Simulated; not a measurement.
**Cancellation of cutoff errors in HfS3**

All numbers below come from DFT PBE, scalar-relativistic, plane waves, PAW.

```
CELL_PARAMETERS angstrom
5.13401 0.00000 0.00000
0.00000 3.59888 0.00000
-1.20588 0.00000 9.08945
ATOMIC_POSITIONS crystal
Hf 0.28558 0.75000 0.65136
Hf 0.71442 0.25000 0.34864
S 0.87573 0.75000 0.17818
S 0.12427 0.25000 0.82182
S 0.23770 0.25000 0.44810
S 0.76230 0.75000 0.55190
S 0.52716 0.25000 0.82195
S 0.47284 0.75000 0.17805
```

```
Γ-centred k-mesh : 6×8×4
occupation rule  : Gaussian smearing, 0.02 eV
spin treatment   : unpolarised
```

A second cell has all atoms moved and the lattice slightly strained:

```yaml
crystal:
  lattice:
    - [5.06398, -0.01233, 0.00039]
    - [-0.00864, 3.59378, 0.02549]
    - [-1.18874, 0.06727, 9.10927]
  atoms:
    - { symbol: Hf, position: [0.26412, 0.75496, 0.66101] }
    - { symbol: Hf, position: [0.72594, 0.22721, 0.35746] }
    - { symbol: S, position: [0.86351, 0.76372, 0.16149] }
    - { symbol: S, position: [0.09900, 0.27959, 0.81024] }
    - { symbol: S, position: [0.26239, 0.23094, 0.45631] }
    - { symbol: S, position: [0.75468, 0.74630, 0.55956] }
    - { symbol: S, position: [0.52908, 0.22422, 0.82303] }
    - { symbol: S, position: [0.48335, 0.75236, 0.17237] }
```

It ran on a 6×6×4 mesh, another than the first cell's, which shifts the difference by nearly the same amount at every cutoff. Both were run at several values of the cutoff; energies per atom at zero smearing, errors against the largest value (600 eV), which isn't proved converged itself.

```
cutoff error, first cell (meV) error, second cell (meV)
200 eV                  1669.11                   1675.61
250 eV                   297.00                    297.98
300 eV                    35.00                     34.90
350 eV                     3.16                      3.30
420 eV                     0.58                      0.60
```

Problem. At the largest value the second cell lies 95.85 meV/atom above the first. What is the error of that difference at each value, and where does each quantity come within 1 meV/atom?

Solution. The error of the difference is the second cell's error less the first's:
| cutoff | difference (meV) | its error (meV) |
| --- | --- | --- |
| 200 eV | 102.35 | 6.50 |
| 250 eV | 96.83 | 0.98 |
| 300 eV | 95.75 | -0.10 |
| 350 eV | 95.99 | 0.14 |
| 420 eV | 95.86 | 0.01 |

The first cell's total energy stays within 1 meV/atom from 420 eV on, the difference from 250 eV on. Most of the error cancels, by a factor of about 257 in the median. A missing short wave mostly misdescribes the region near each nucleus, which both cells share; what doesn't cancel comes largely from the change of volume and bonding.

6 further runs of this set aren't shown.

Cost: 12 timed runs behind this (PBE single point; inputs of 8 atoms) needed 16 to 84 s of wall time each (median 28 s), on 2 threads of Intel Xeon at 2.5 GHz (Skylake/Cascade Lake) or Intel Xeon at 2.7 GHz. Launch command: `dft run input.yaml --threads 2 --pin off --max-ram 5120MiB --backend cpu --events-out ev --progress --plain --runs-dir out`. The hosts were shared, and the program was a development build.
